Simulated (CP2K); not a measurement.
# In (Im-3m) in CP2K: further runs

The runs below take In through single point, equation of state, with LDA.

Everything below comes from runs of CP2K 2026.2. Logs are shortened: lines on timing, memory, paths and dates and some standing lists are left out, and cuts for length are marked.

**1. Starting point**

Symmetry: Im-3m, No. 229, cubic system. Conventional cell: a = 3.765 Å, b = 3.765 Å, c = 3.765 Å, α = 90.00°, β = 90.00°, γ = 90.00°. Around In (site symmetry m-3m) lie 8 In at 3.26 Å.

This isn't the form of In at room conditions, which is tetragonal.

**2. Single point, LDA, 26.69 Å³/atom**

Input file in_eos.inp:

```
&GLOBAL
  PROJECT in_eos
  RUN_TYPE ENERGY_FORCE
  PRINT_LEVEL LOW
&END GLOBAL
&FORCE_EVAL
  METHOD QS
  STRESS_TENSOR ANALYTICAL
  &DFT
    BASIS_SET_FILE_NAME BASIS_MOLOPT_UZH
    POTENTIAL_FILE_NAME GTH_POTENTIALS
    &MGRID
      CUTOFF 450
      REL_CUTOFF 60
      NGRIDS 4
    &END MGRID
    &QS
      METHOD GPW
      EPS_DEFAULT 1.0E-10
    &END QS
    &KPOINTS
      SCHEME MONKHORST-PACK 10 10 10
      GAMMA_CENTERED T
      SYMMETRY T
      SYMMETRY_BACKEND SPGLIB
    &END KPOINTS
    &SCF
      SCF_GUESS ATOMIC
      EPS_SCF 1.0E-6
      MAX_SCF 100
      ADDED_MOS 8
      CHOLESKY OFF
      EPS_EIGVAL 1.0E-7
      &DIAGONALIZATION ON
        ALGORITHM STANDARD
      &END DIAGONALIZATION
      &MIXING ON
        METHOD BROYDEN_MIXING
        ALPHA 0.4
        BETA 1.5
        NBUFFER 8
      &END MIXING
      &SMEAR ON
        METHOD FERMI_DIRAC
        ELECTRONIC_TEMPERATURE 1160.45
      &END SMEAR
    &END SCF
    &XC
      &XC_FUNCTIONAL
        &LDA_X
        &END LDA_X
        &LDA_C_PW
        &END LDA_C_PW
      &END XC_FUNCTIONAL
    &END XC
    &PRINT
      &KPOINTS ON
      &END KPOINTS
      &MULLIKEN ON
      &END MULLIKEN
      &MO ON
        ENERGIES T
        OCCUPATION_NUMBERS T
        &EACH
          QS_SCF 0
        &END EACH
        ADD_LAST NUMERIC
      &END MO
    &END PRINT
  &END DFT
  &SUBSYS
    &CELL
      ABC 3.2606293622 3.2606293622 3.2606293622
      ALPHA_BETA_GAMMA 109.4712206344 109.4712206350 109.4712206352
      PERIODIC XYZ
    &END CELL
    &COORD
      SCALED
      In  0.0000000000 0.0000000000 0.0000000000
    &END COORD
    &KIND In
      BASIS_SET TZVP-MOLOPT-PBE-GTH-q13
      POTENTIAL GTH-PADE-q13
    &END KIND
    &PRINT
      &ATOMIC_COORDINATES ON
      &END ATOMIC_COORDINATES
      &CELL ON
      &END CELL
      &SYMMETRY ON
      &END SYMMETRY
    &END PRINT
  &END SUBSYS
  &PRINT
    &FORCES ON
    &END FORCES
    &STRESS_TENSOR ON
    &END STRESS_TENSOR
  &END PRINT
&END FORCE_EVAL
```

Potentials or basis: GTH_POTENTIALS In GTH-PADE-q13; TZVP-MOLOPT-PBE-GTH basis.

Run with:

```sh
OMP_NUM_THREADS=1 cp2k.psmp -i in_eos.inp -o in_eos.out
```

in_eos.out:

```text

 CP2K| version string:                                       CP2K version 2026.2
 CP2K| Input file name                                                in_eos.inp

 GLOBAL| Force Environment number                                              1
 GLOBAL| Basis set file name                                    BASIS_MOLOPT_UZH
 GLOBAL| Potential file name                                      GTH_POTENTIALS
 GLOBAL| MM Potential file name                                     MM_POTENTIAL
 GLOBAL| Coordinate file name                                      __STD_INPUT__
 GLOBAL| Method name                                                        CP2K
 GLOBAL| Project name                                                     in_eos
 GLOBAL| Run type                                                   ENERGY_FORCE
 GLOBAL| FFT library                                                       FFTW3
[... 6 lines left out ...]
 GLOBAL| Total number of message passing processes                             1
 GLOBAL| Number of threads for this process                                    1
 GLOBAL| CPU model name           Intel(R) Xeon(R) Platinum 8259CL CPU @ 2.50GHz

 CELL| Volume [angstrom^3]:                                            26.685934
 CELL| Vector a [angstrom]:       3.261     0.000     0.000   |a| =     3.260629
 CELL| Vector b [angstrom]:      -1.087     3.074     0.000   |b| =     3.260629
 CELL| Vector c [angstrom]:      -1.087    -1.537     2.662   |c| =     3.260629
 CELL| Angle (b,c), alpha [degree]:                                   109.471221
 CELL| Angle (a,c), beta  [degree]:                                   109.471221
 CELL| Angle (a,b), gamma [degree]:                                   109.471221
 CELL| Numerically orthorhombic:                                              NO
 CELL| Periodicity                                                           XYZ

 CELL_REF| Volume [angstrom^3]:                                        26.685934
 CELL_REF| Vector a [angstrom     3.261     0.000     0.000   |a| =     3.260629
 CELL_REF| Vector b [angstrom    -1.087     3.074     0.000   |b| =     3.260629
 CELL_REF| Vector c [angstrom    -1.087    -1.537     2.662   |c| =     3.260629
 CELL_REF| Angle (b,c), alpha [degree]:                               109.471221
 CELL_REF| Angle (a,c), beta  [degree]:                               109.471221
 CELL_REF| Angle (a,b), gamma [degree]:                               109.471221
 CELL_REF| Numerically orthorhombic:                                          NO
 CELL_REF| Periodicity                                                       XYZ
[... 9 lines left out ...]
 TOTAL NUMBERS AND MAXIMUM NUMBERS

  Total number of            - Atomic kinds:                                   1
                             - Atoms:                                          1
                             - Shell sets:                                     1
                             - Shells:                                        10
                             - Primitive Cartesian functions:                  6
                             - Cartesian basis functions:                     40
                             - Spherical basis functions:                     34

  Maximum angular momentum of- Orbital basis functions:                        3
                             - Local part of the GTH pseudopotential:          0
                             - Non-local part of the GTH pseudopotential:      4

 MODULE QUICKSTEP: ATOMIC COORDINATES IN ANGSTROM

   Atom Kind Element         X             Y             Z       Z(eff)     Mass
      1    1 In   49      0.000000      0.000000      0.000000  13.0000 114.8180

 Crystal Symmetry Information
       International Symbol:                                               Im-3m
       Point Group Symbol:                                                  m-3m
       Schoenflies Symbol:                                                  Oh^9
       Number of Symmetry Operations:                                         48

 SCF PARAMETERS         Density guess:                                    ATOMIC
                        --------------------------------------------------------
                        max_scf:                                             100
[... 7 lines left out ...]
                        --------------------------------------------------------
                        level_shift [a.u.]:                             0.000000
                        added MOs                                         8    0
                        --------------------------------------------------------
[... 17 lines left out ...]
 BRILLOUIN| K-Point point group symmetrization                                ON
 BRILLOUIN| Symmetry backend                                             SPGLIB
 BRILLOUIN| Symmetry reduction method                                    SPGLIB
 BRILLOUIN| Wavefunction type                                            COMPLEX
 BRILLOUIN| List of Kpoints [2 Pi/Bohr]                                       47
 BRILLOUIN| Number           Weight            X              Y              Z
 BRILLOUIN|     1           0.00800       -0.40000       -0.40000       -0.40000
 BRILLOUIN|     2           0.02400       -0.40000       -0.40000       -0.30000
 BRILLOUIN|     3           0.02400       -0.40000       -0.40000       -0.20000
 BRILLOUIN|     4           0.01200       -0.40000       -0.40000       -0.10000
 BRILLOUIN|     5           0.02400       -0.40000       -0.40000        0.30000
 BRILLOUIN|     6           0.00600       -0.40000       -0.40000        0.40000
[... 32 lines left out ...]
 BRILLOUIN|    39           0.01200       -0.20000        0.00000        0.00000
 BRILLOUIN|    40           0.02400       -0.20000        0.00000        0.10000
 [... further k-points ...]
 *******************************************************************************

 Extrapolation method: initial_guess

 Number of electrons:                                                         13
 Number of occupied orbitals:                                                  7
 Number of molecular orbitals:                                                15

 Number of orbital functions:                                                 34
 Number of independent orbital functions:                                     34

 SCF WAVEFUNCTION OPTIMIZATION

  Step     Update method      Time    Convergence         Total energy    Change
  ------------------------------------------------------------------------------
     1 NoMix/Diag. 0.40E+00   10.5     0.63030982       -56.4435502662 -5.64E+01
     2 Broy./Diag. 0.40E+00    9.4     0.01854769       -56.6718123324 -2.28E-01
     3 Broy./Diag. 0.40E+00    9.4     0.04466149       -56.4871683429  1.85E-01
     4 Broy./Diag. 0.40E+00    9.5     0.01024523       -56.3756500028  1.12E-01
     5 Broy./Diag. 0.40E+00    9.4     0.00082210       -56.3781703626 -2.52E-03
     6 Broy./Diag. 0.40E+00    9.5     0.00154164       -56.3807577559 -2.59E-03
     7 Broy./Diag. 0.40E+00    9.4     0.00002253       -56.3805021397  2.56E-04
     8 Broy./Diag. 0.40E+00    9.6     0.00005052       -56.3802755769  2.27E-04
     9 Broy./Diag. 0.40E+00    9.6     0.00002475       -56.3802791340 -3.56E-06
    10 Broy./Diag. 0.40E+00    9.5     0.00001336       -56.3802873092 -8.18E-06
    11 Broy./Diag. 0.40E+00    9.5     0.00000007       -56.3802872714  3.78E-08

  *** SCF run converged in    11 steps ***

  Electronic density on regular grids:        -12.9999999976        0.0000000024
  Core density on regular grids:               12.9999999987       -0.0000000013
  Total charge density on r-space grids:        0.0000000011
  Total charge density g-space grids:           0.0000000011

  Overlap energy of the core charge distribution:               0.00000000000002
  Self energy of the core charge distribution:                -89.95098077318002
  Core Hamiltonian energy:                                     27.86782884337468
  Hartree energy:                                              13.00338979568546
  Exchange-correlation energy:                                 -7.29997497593596
  Electronic entropic energy:                                  -0.00055016137191
  Fermi energy:                                                 0.22960207381148

  Total energy:                                               -56.38028727141764
  Total energy (extrapolated to T->0):                        -56.38001219073169

 MO| EIGENVALUES AND OCCUPATION NUMBERS FOR K POINT 1
 MO|
 MO|  Index      Eigenvalue [a.u.]        Eigenvalue [eV]             Occupation
 MO|      1              -0.302023              -8.218460               2.000000
 MO|      2              -0.302023              -8.218459               2.000000
 MO|      3              -0.299366              -8.146155               2.000000
 MO|      4              -0.290431              -7.903031               2.000000
 MO|      5              -0.290431              -7.903030               2.000000
 MO|      6               0.151912               4.133727               2.000000
 MO|      7               0.218085               5.934405               1.916536
 MO|      8               0.218085               5.934406               1.916535
 MO|      9               0.485765              13.218348               0.000000
 MO|     10               0.583585              15.880150               0.000000
 MO|     11               0.583590              15.880304               0.000000
 MO|     12               0.743258              20.225065               0.000000
 MO|     13               1.055504              28.721738               0.000000
[... 263 lines left out ...]
 MO|      4              -0.295178              -8.032214               2.000000
 MO|      5              -0.291147              -7.922518               2.000000
 MO|      6               0.046407               1.262800               2.000000
 MO|      7               0.287569               7.825139               0.000000
 MO|      8               0.324340               8.825748               0.000000
 MO|      9               0.452123              12.302894               0.000000
 MO|     10               0.532598              14.492728               0.000000
 MO|     11               0.740242              20.143014               0.000000
 MO|     12               0.772282              21.014867               0.000000
 MO|     13               0.909641              24.752582               0.000000
 MO|     14               0.947654              25.786964               0.000000
 MO|     15               1.125086              30.615144               0.000000
 MO| Sum:                                                              12.000000
 MO| E(Fermi):            0.229602 a.u.          6.247790 eV

 [... the levels of further k-points ...]

 !-----------------------------------------------------------------------------!
                     Mulliken Population Analysis

 #  Atom  Element  Kind  Atomic population                           Net charge
       1     In       1         13.000000                             -0.000000
 # Total charge                             13.000000                 -0.000000

 !-----------------------------------------------------------------------------!

 ENERGY| Total FORCE_EVAL ( QS ) energy [hartree]            -56.380287282630675

 FORCES| Atomic forces [hartree/bohr]
 FORCES|   Atom     x               y               z               |f|
 FORCES|      1  8.23565539E-15 -9.75289448E-15  1.10505566E-14   1.68837132E-14
 FORCES| Sum     8.23565539E-15 -9.75289448E-15  1.10505566E-14
 FORCES| Total atomic force                                       1.68837132E-14

 STRESS| Analytical stress tensor [bar]
 STRESS|                        x                   y                   z
 STRESS|      x       -2.60967642839E+04  -2.66463760598E-02  -1.61884405133E-02
 STRESS|      y       -2.66463760598E-02  -2.60967253181E+04  -4.69498321373E-02
 STRESS|      z       -1.61884405133E-02  -4.69498321373E-02  -2.60966935285E+04
 STRESS| 1/3 Trace                                            -2.60967277101E+04
 STRESS| Determinant                                          -1.77728944886E+13

 STRESS| Eigenvectors and eigenvalues of the analytical stress tensor [bar]
 STRESS|                        1                   2                   3
 STRESS| Eigenvalues  -2.60967928606E+04  -2.60967304735E+04  -2.60966597963E+04
 STRESS|      x           0.736651866774     -0.675807795014      0.025056962626
 STRESS|      y           0.557107280094      0.585426601969     -0.588988261490
 STRESS|      z           0.383373845801      0.447838718631      0.807753041747
```

It took 2.2 min on 1 thread of Intel Xeon Platinum 8259CL at 2.50GHz (Skylake/Cascade Lake), shared host; peak memory 0.34 GiB.

What came out:

* Free energy: -1534.1856 eV
* Pressure: -2.6 GPa
* Band gap on the k mesh: none (metal or under the smearing width)

Caveat: the basis of atomic orbitals isn't converged, which shifts pressures, moduli and gaps.

**3. Single point, LDA, 26.15 Å³/atom (volume scaled by 0.98)**

Changes to in_eos.inp since step 2:

```diff
@@ -11,2 +11,3 @@
     POTENTIAL_FILE_NAME GTH_POTENTIALS
+    WFN_RESTART_FILE_NAME previous-RESTART.kp
     &MGRID
@@ -27,3 +28,3 @@
     &SCF
-      SCF_GUESS ATOMIC
+      SCF_GUESS RESTART
       EPS_SCF 1.0E-6
@@ -72,4 +73,4 @@
     &CELL
-      ABC 3.2606293622 3.2606293622 3.2606293622
-      ALPHA_BETA_GAMMA 109.4712206344 109.4712206350 109.4712206352
+      ABC 3.2387452843 3.2387452843 3.2387452843
+      ALPHA_BETA_GAMMA 109.4712206333 109.4712206358 109.4712206357
       PERIODIC XYZ
```

Potentials or basis: GTH_POTENTIALS In GTH-PADE-q13; TZVP-MOLOPT-PBE-GTH basis.

Run with:

```sh
OMP_NUM_THREADS=1 cp2k.psmp -i in_eos.inp -o in_eos.out
```

It took 97 s on 1 thread of Intel Xeon Platinum 8259CL at 2.50GHz (Skylake/Cascade Lake), shared host; peak memory 0.34 GiB.

It converged, with:

```
Free energy            : -1534.1931 eV
Pressure               : -1.9 GPa
Band gap on the k mesh : none (metal or under the smearing width)
```

Caveat: the basis of atomic orbitals isn't converged, which shifts pressures, moduli and gaps.

**4. Single point, LDA, 27.22 Å³/atom (volume scaled by 1.02)**

Changes to in_eos.inp since step 3:

```diff
@@ -73,4 +73,4 @@
     &CELL
-      ABC 3.2387452843 3.2387452843 3.2387452843
-      ALPHA_BETA_GAMMA 109.4712206333 109.4712206358 109.4712206357
+      ABC 3.2822235634 3.2822235635 3.2822235635
+      ALPHA_BETA_GAMMA 109.4712206342 109.4712206352 109.4712206354
       PERIODIC XYZ
```

Run with:

```sh
OMP_NUM_THREADS=1 cp2k.psmp -i in_eos.inp -o in_eos.out
```

Run time: 99 s. Hardware: 1 thread of Intel Xeon Platinum 8259CL at 2.50GHz (Skylake/Cascade Lake), shared host; peak memory 0.34 GiB.

Results (log left out):

```
Free energy            : -1534.1759 eV
Pressure               : -3.2 GPa
Band gap on the k mesh : none (metal or under the smearing width)
```

Caveat: the basis of atomic orbitals isn't converged, which shifts pressures, moduli and gaps.

**5. Single point, LDA, 25.62 Å³/atom (volume scaled by 0.96)**

Changes to in_eos.inp since step 4:

```diff
@@ -73,4 +73,4 @@
     &CELL
-      ABC 3.2822235634 3.2822235635 3.2822235635
-      ALPHA_BETA_GAMMA 109.4712206342 109.4712206352 109.4712206354
+      ABC 3.2165614012 3.2165614012 3.2165614012
+      ALPHA_BETA_GAMMA 109.4712206344 109.4712206355 109.4712206359
       PERIODIC XYZ
```

Run with:

```sh
OMP_NUM_THREADS=1 cp2k.psmp -i in_eos.inp -o in_eos.out
```

Wall time 1.9 min (1 thread of Intel Xeon Platinum 8259CL at 2.50GHz (Skylake/Cascade Lake), shared host); peak memory 0.34 GiB.

It converged, with:

```
Free energy            : -1534.1981 eV
Pressure               : -1.1 GPa
Band gap on the k mesh : none (metal or under the smearing width)
```

Caveat: the basis of atomic orbitals isn't converged, which shifts pressures, moduli and gaps.

**6. Single point, LDA, 27.75 Å³/atom (volume scaled by 1.04)**

Changes to in_eos.inp since step 5:

```diff
@@ -73,4 +73,4 @@
     &CELL
-      ABC 3.2165614012 3.2165614012 3.2165614012
-      ALPHA_BETA_GAMMA 109.4712206344 109.4712206355 109.4712206359
+      ABC 3.3035373007 3.3035373007 3.3035373008
+      ALPHA_BETA_GAMMA 109.4712206340 109.4712206354 109.4712206356
       PERIODIC XYZ
```

Potentials or basis: GTH_POTENTIALS In GTH-PADE-q13; TZVP-MOLOPT-PBE-GTH basis.

Run with:

```sh
OMP_NUM_THREADS=1 cp2k.psmp -i in_eos.inp -o in_eos.out
```

Wall time 1.9 min (1 thread of Intel Xeon Platinum 8259CL at 2.50GHz (Skylake/Cascade Lake), shared host); peak memory 0.34 GiB.

Results (log left out):

```
Free energy            : -1534.1641 eV
Pressure               : -3.8 GPa
Band gap on the k mesh : none (metal or under the smearing width)
```

Caveat: the basis of atomic orbitals isn't converged, which shifts pressures, moduli and gaps.

**7. Single point, LDA, 25.08 Å³/atom (volume scaled by 0.94)**

Changes to in_eos.inp since step 6:

```diff
@@ -73,4 +73,4 @@
     &CELL
-      ABC 3.3035373007 3.3035373007 3.3035373008
-      ALPHA_BETA_GAMMA 109.4712206340 109.4712206354 109.4712206356
+      ABC 3.1940672289 3.1940672289 3.1940672289
+      ALPHA_BETA_GAMMA 109.4712206345 109.4712206348 109.4712206347
       PERIODIC XYZ
```

Run with:

```sh
OMP_NUM_THREADS=1 cp2k.psmp -i in_eos.inp -o in_eos.out
```

Wall time 2 min (1 thread of Intel Xeon Platinum 8259CL at 2.50GHz (Skylake/Cascade Lake), shared host); peak memory 0.34 GiB.

Results (log left out):

```
Free energy            : -1534.2000 eV
Pressure               : -0.1 GPa
Band gap on the k mesh : none (metal or under the smearing width)
```

Caveat: the basis of atomic orbitals isn't converged, which shifts pressures, moduli and gaps.

**8. Single point, LDA, 28.29 Å³/atom (volume scaled by 1.06)**

Changes to in_eos.inp since step 7:

```diff
@@ -73,4 +73,4 @@
     &CELL
-      ABC 3.1940672289 3.1940672289 3.1940672289
-      ALPHA_BETA_GAMMA 109.4712206345 109.4712206348 109.4712206347
+      ABC 3.3245795069 3.3245795069 3.3245795069
+      ALPHA_BETA_GAMMA 109.4712206341 109.4712206350 109.4712206354
       PERIODIC XYZ
```

Run with:

```sh
OMP_NUM_THREADS=1 cp2k.psmp -i in_eos.inp -o in_eos.out
```

It took 1.9 min on 1 thread of Intel Xeon Platinum 8259CL at 2.50GHz (Skylake/Cascade Lake), shared host; peak memory 0.34 GiB.

Results (log left out):

```
Free energy            : -1534.1506 eV
Pressure               : -4.3 GPa
Band gap on the k mesh : none (metal or under the smearing width)
```

Caveat: the basis of atomic orbitals isn't converged, which shifts pressures, moduli and gaps.

**9. Equation of state, LDA**

Potentials or basis: GTH_POTENTIALS In GTH-PADE-q13; TZVP-MOLOPT-PBE-GTH basis.

This step only gathers the single runs of the series.

Results:

| Item | Value |
| --- | --- |
| Equilibrium volume | 25.03 Å³/atom (rough: see the caveat) |
| Bulk modulus | 48 GPa (rough) |

Energy against volume, from the lowest point:
```
volume (Å³/atom)  energy (meV/atom)
          25.085               0.00
          25.618               1.97
          26.152               6.89
          26.686              14.40
          27.220              24.18
          27.753              35.96
          28.287              49.48
```

Caveat: the minimum lies near or beyond the end of the volumes run; the basis of atomic orbitals isn't converged, which shifts pressures, moduli and gaps.
